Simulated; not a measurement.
Cell and atoms are relaxed with the symmetry kept. Start:

```
Nb As
1.0
     4.72087   -1.70288    0.00117
     4.72087    1.70288    0.00117
    -3.86524    0.00000    6.85756
Nb As
2 4
Direct
  0.82476 0.86143 0.30402
  0.13857 0.17524 0.69598
  0.12299 0.15966 0.02818
  0.84034 0.87701 0.97182
  0.57653 0.61319 0.39322
  0.38681 0.42347 0.60678
```

Level of theory: DFT PBE, scalar-relativistic, plane waves, PAW.

Plane waves to 420 eV, a k mesh through Γ of 12×12×6 on the computed 6-atom cell and Gaussian smearing (0.10 eV); no spin polarisation.

Q: What does it relax to?

A: The volume is unchanged to within 0.01 Å³/atom to 18.38 Å³/atom, and the energy changes by under 0.1 meV/atom. Final structure:
```
CELL_PARAMETERS angstrom
4.71740 -1.70535 0.00034
4.71740 1.70535 0.00034
-3.86361 0.00000 6.85425
ATOMIC_POSITIONS crystal
Nb 0.82486 0.86153 0.30418
Nb 0.13847 0.17514 0.69582
As 0.12315 0.15982 0.02851
As 0.84018 0.87685 0.97149
As 0.57652 0.61319 0.39321
As 0.38681 0.42348 0.60679
```

A run of the PBE cell relaxation behind this (6 atoms in its input) needed 90 s of wall time on 2 threads of Intel Xeon 6975P-C (Granite Rapids), with a peak memory of 1.2 GiB. The host was shared, and the program was a development build.
